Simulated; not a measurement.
# Notes on Rb₂ZrCl₆

```
CELL_PARAMETERS angstrom
0.00000 5.07367 5.07367
5.07367 0.00000 5.07367
5.07367 5.07367 0.00000
ATOMIC_POSITIONS crystal
Zr 0.00000 0.00000 0.00000
Rb 0.25000 0.25000 0.25000
Rb 0.75000 0.75000 0.75000
Cl 0.76000 0.24000 0.24000
Cl 0.24000 0.76000 0.24000
Cl 0.24000 0.76000 0.76000
Cl 0.76000 0.24000 0.76000
Cl 0.24000 0.24000 0.76000
Cl 0.76000 0.76000 0.24000
```

Single point with r2SCAN, no spin polarisation. Cutoff 500 eV, PAW datasets, 5×5×5 Γ-centred k mesh, fermi-dirac filling (width 0.1 eV).

Describe some of the short contacts.

Zr–Cl at 2.44 Å: least valence density 0.52 e/Å³ and ELF 0.26 there. Rb–Cl at 3.59 Å: least valence density 0.04 e/Å³ and ELF 0.02 there, a closed-shell (ionic or weak) contact. Both are smooth PAW fields, read partly inside the augmentation spheres.

Is there a gap, and of what kind?

The gap is 4.15 eV, indirect (the least direct gap found is 4.15 eV).

Which atom feels the largest force, and which way?

The largest is on Cl5 (and as large on other atoms): 0.52 eV/Å, components (0.00, 0.52, 0.00). It makes 180° with the line to a nearest neighbour, Zr1 at 2.44 Å, pointing away from it.

Which element gives electrons and which takes them?

Bader charges in e: Rb +0.89, Zr +2.45, Cl -0.71. In the mean Zr gives up most and Cl takes most.

Is the cell too large or too small?

The pressure is 1.7 GPa (compression positive), so with the atoms held at these fractions the cell would first expand.

What is the formation energy?

-2.28 eV an atom against the elements' usual phases (free molecules for gases, crystals otherwise, with no correction for O₂ or N₂), so it is bound against them; other compounds may still compete. Relaxing would lower it.

Which orbitals make up the band edges?

Within 0.7 eV of the edges, the states project mainly on Cl p (99 %) below the gap and on Zr d (77 %) and Cl p (18 %) above it.

Origin: a database entry at a rescaled volume.

The run behind this (9 atoms in its input) needed 92 s (wall time) on one thread (processor not recorded). The program was a development build.
